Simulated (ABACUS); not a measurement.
A run of ABACUS 3.10.1:

Contents of INPUT:

```
INPUT_PARAMETERS
suffix              TiSe2
calculation         scf
basis_type          pw
pseudo_dir          ./
latname             hexagonal
symmetry            1
dft_functional      pbe
ecutwfc             40
pseudo_rcut         10
nspin               1
nbands              16
ks_solver           dav
smearing_method     fd
smearing_sigma      0.00367493
scf_thr             1e-08
scf_nmax            100
mixing_type         broyden
mixing_beta         0.7
cal_force           1
cal_stress          1
ecutrho             320
kpar                4
```

Contents of STRU:

```
ATOMIC_SPECIES
Se 78.9710 se_pbe_v1.uspp.F.UPF
Ti 47.8670 ti_pbe_v1.4.uspp.F.UPF

LATTICE_CONSTANT
6.6820715767

LATTICE_PARAMETERS
1.6979638009

ATOMIC_POSITIONS
Direct

Se
0.0
2
0.6666666667 0.3333333333 0.7448000000 1 1 1
0.3333333333 0.6666666667 0.2552000000 1 1 1

Ti
0.0
1
0.0000000000 0.0000000000 0.0000000000 1 1 1
```

KPT

```
K_POINTS
0
Gamma
6 6 4 0 0 0
```

Potentials or basis: GBRV ultrasoft 1.5 PBE, plane waves.

Run with:

```sh
$ OMP_NUM_THREADS=1 mpirun -np 4 abacus > log
```

Hardware: 4 MPI ranks on Intel(R) Xeon(R) Platinum 8375C CPU @ 2.90GHz (Ice Lake), with other jobs on the host.

Question: Estimate the wall time of this run.

Answer: It took 49 s on 4 MPI ranks on Intel(R) Xeon(R) Platinum 8375C CPU @ 2.90GHz (Ice Lake), on a shared host, peak memory 0.88 GiB a rank. Counts: scf iterations 9, k points 24, bands 16, ranks 4.
